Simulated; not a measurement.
**Generalised stacking fault in Al₂O₃**

Computed with an electronic-structure code, DFT r2SCAN, scalar-relativistic, plane waves, PAW. Cutoff 500 eV, Γ-centred 5×5×3 k-points, Gaussian smearing of 0.05 eV. No spin polarisation. Energies are free energies at this smearing, counted from the undisturbed cell; pressure is positive in compression.

Reference structure (relaxed at this level; this form isn't the usual structure):

```yaml
crystal:
  lattice:
    - [-4.37057, 2.85256, -0.02610]
    - [-4.37057, -2.85256, -0.02610]
    - [-4.26016, 0.00000, 9.24714]
  atoms:
    - { symbol: Al, position: [0.92568, 0.74399, 0.03984] }
    - { symbol: Al, position: [0.92568, 0.74399, 0.53984] }
    - { symbol: Al, position: [0.07432, 0.25601, 0.96016] }
    - { symbol: Al, position: [0.07432, 0.25601, 0.46016] }
    - { symbol: Al, position: [0.74399, 0.92568, 0.78984] }
    - { symbol: Al, position: [0.74399, 0.92568, 0.28984] }
    - { symbol: Al, position: [0.25601, 0.07432, 0.21016] }
    - { symbol: Al, position: [0.25601, 0.07432, 0.71016] }
    - { symbol: O, position: [0.82343, 0.60470, 0.92463] }
    - { symbol: O, position: [0.82343, 0.60470, 0.42463] }
    - { symbol: O, position: [0.95866, 0.04134, 0.87500] }
    - { symbol: O, position: [0.95866, 0.04134, 0.37500] }
    - { symbol: O, position: [0.39530, 0.17657, 0.82537] }
    - { symbol: O, position: [0.39530, 0.17657, 0.32537] }
    - { symbol: O, position: [0.17657, 0.39530, 0.07537] }
    - { symbol: O, position: [0.17657, 0.39530, 0.57537] }
    - { symbol: O, position: [0.04134, 0.95866, 0.12500] }
    - { symbol: O, position: [0.04134, 0.95866, 0.62500] }
    - { symbol: O, position: [0.60470, 0.82343, 0.17463] }
    - { symbol: O, position: [0.60470, 0.82343, 0.67463] }
```

The cut lies on the cell's a–b face, a (0 0 1) plane (indices in the standard cell, whose axes needn't be the Cartesian ones shown) of area 24.94 Å², between layers 0.74 Å apart. Vector c is tilted by f times 0·a + 1·b (length 5.219 Å) with the atoms' Cartesian places fixed: one unrelaxed fault a cell.

| f | γ (mJ/m²) |
| --- | --- |
| 0.0000 | 0 |
| 0.1000 | 1475 |
| 0.2000 | 5118 |
| 0.3000 | 11763 |
| 0.4000 | 24321 |
| 0.6000 | 30815 |
| 0.7000 | 20115 |
| 0.8000 | 10110 |
| 0.9000 | 2200 |

Predict the gap on the mesh (eV) at each point.

```csv
f,gap on the mesh (eV)
0.0000,5.44
0.1000,4.19
0.2000,3.24
0.3000,3.48
0.4000,4.05
0.6000,3.76
0.7000,3.46
0.8000,4.19
0.9000,5.15
```

Cost: 9 runs of about 5.7 core-minutes in all, on AMD EPYC 9R45 (Zen 5) (shared hosts).